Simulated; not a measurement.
## Several inputs for SnI4

Cell: a computed structure from the Materials Project (it need not be an observed phase), taken as it stands.

Space group Pa-3 (No. 205); a = 12.6159 Å.

| site | Wyckoff | site symmetry | x | y | z |
| --- | --- | --- | --- | --- | --- |
| Sn | 8c | .3. | 0.1317 | 0.1317 | 0.1317 |
| I9 | 8c | .3. | 0.2546 | 0.2546 | 0.2546 |
| I17 | 24d | 1 | 0.0134 | 0.0041 | 0.2552 |

One atom of each set is listed.

Reference run. Level of theory: DFT, PBE, plane waves and PAW, scalar-relativistic, 420 eV cutoff, Γ-centred 3×3×3 k-points, Fermi–Dirac smearing 0.02 eV.

It gives V_zz (10²¹ V/m²) I9 86.5 (η 0.00), Sn -0.50 (η 0.00), among others. Each of these runs changes the input as listed (caps on SCF iterations aside):

A. kpoints.mp_grid.grid: [3, 3, 3] → [1, 1, 1]; scf.n_extra_bands: not typed → 8
B. total_charge: not typed → -1; basis.ecutwfc: not typed → 40.4 Ry

Q: How does each run end, and how far do the gradients move?

A: 

```
run  I9 V_zz (η)   Sn V_zz (η)  largest change of a gradient tensor, all atoms                                                                                                               note
  A  87.1 (0.00)  -0.52 (0.00)                                            0.69                                                                       converged; mesh coarser than the reference's
  B  82.0 (0.00)  -0.49 (0.00)                                            4.45  converged; cell charge -1 on a uniform background; no gap left; odd number of electrons without spin polarisation
```

Run B moves them most, on I9 (V_zz from 86.5 to 82.0).

Run A changes kpoints.mp_grid.grid, scf.n_extra_bands together, so the table can't tell their shares apart.

Run B changes total_charge, basis.ecutwfc together, so the table can't tell their shares apart.

On the reference run: Without spin–orbit coupling the gradients at and beside I can be off by some per cent, at some sites by more.

Cost: 3 timed runs behind this (inputs of 40 atoms) needed 13 s to 1.8 min of wall time each, on 4 threads of Intel Xeon 6975P-C (Granite Rapids). Launch command: `dft run input.yaml --threads 4 --pin off --max-ram 10240MiB --backend cpu --events-out ev --progress --plain --runs-dir out`. The hosts were shared, so the times are rough. The program was a development build.
